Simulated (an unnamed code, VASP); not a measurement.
**GaSb: VASP beside the unnamed code**

Contents of INCAR:

```
PREC     = Accurate       # precision mode
ENCUT    = 520            # plane-wave cutoff, eV
EDIFF    = 1E-6           # SCF threshold, eV
ISMEAR   = 0              # smearing method
SIGMA    = 0.1            # smearing width, eV
LREAL    = F              # projectors in reciprocal space
LASPH    = T              # aspherical terms in the spheres
NELM     = 100            # most SCF steps
ALGO     = Normal         # electronic algorithm
ISIF     = 2              # what is computed and relaxed
LWAVE    = F              # write WAVECAR
LCHARG   = F              # write CHGCAR
GGA      = PE             # functional
NBANDS   = 16             # bands
```

KPOINTS

```
Automatic mesh
0
Gamma
  6 6 6
```

File POSCAR:

```
GaSb
1.0
    3.7111441017      0.0000000000      0.0000000000
    0.0000000000      3.7111441017      0.0000000000
    0.0000000000      0.0000000000      3.7111441017
Ga Sb
1 1
Direct
    0.0000000000      0.0000000000      0.0000000000
    0.5000000000      0.5000000000      0.5000000000
```

Input for the unnamed code:

```yaml
crystal:
  lattice:
    - [3.7111441017, 0.0, 0.0]
    - [0.0, 3.7111441017, 0.0]
    - [0.0, 0.0, 3.7111441017]
  atoms:
    - { symbol: Ga, position: [0.0, 0.0, 0.0] }
    - { symbol: Sb, position: [0.5, 0.5, 0.5] }
basis:
  ecutwfc: 420
kpoints:
  mp_grid: { grid: [6, 6, 6] }
hamiltonian:
  xc: pbe
scf:
  occupations: { method: gaussian, width: 0.1 }
output:
  forces: true
  stress: true
  eigenvalues: true
```

Alike in both runs: task single point; functional PBE; k mesh 6 × 6 × 6; occupations gaussian, width 0.1 eV; no spin polarisation.

|  | VASP | unnamed code |
| --- | --- | --- |
| version | VASP 6.6.1 | unnamed code |
| potentials or method | VASP PAW PBE potentials, release 64 (Ga_d, Sb) | scalar-relativistic, plane waves, PAW |
| plane-wave cutoff (eV) | 520 | 420 |
| valence electrons in the cell | 18 | 28 |

|  | VASP | unnamed code | unnamed code less VASP |
| --- | --- | --- | --- |
| gap on the k mesh at the Fermi level (eV) | none | none | - |
| pressure (GPa) | -3.1 | -3.1 | +0.03 |

A gap of «none» marks a metal or a gap that the smearing closes. The two sets of potentials don't hold the same shells in valence.

Spin-orbit coupling is left out, which matters for the levels of Sb.

Run times:

- unnamed code: 7.2 s of wall time on 1 thread (processor not recorded), started by `dft run input.yaml --threads 1 --pin off --max-ram 1331MiB --backend cpu --events-out ev --progress --plain --runs-dir out`.

Each time is that of a single run on a shared host, so it is rough. A run may also have computed things that aren't shown. The unnamed code was a development build. These times show the scale of the cost.
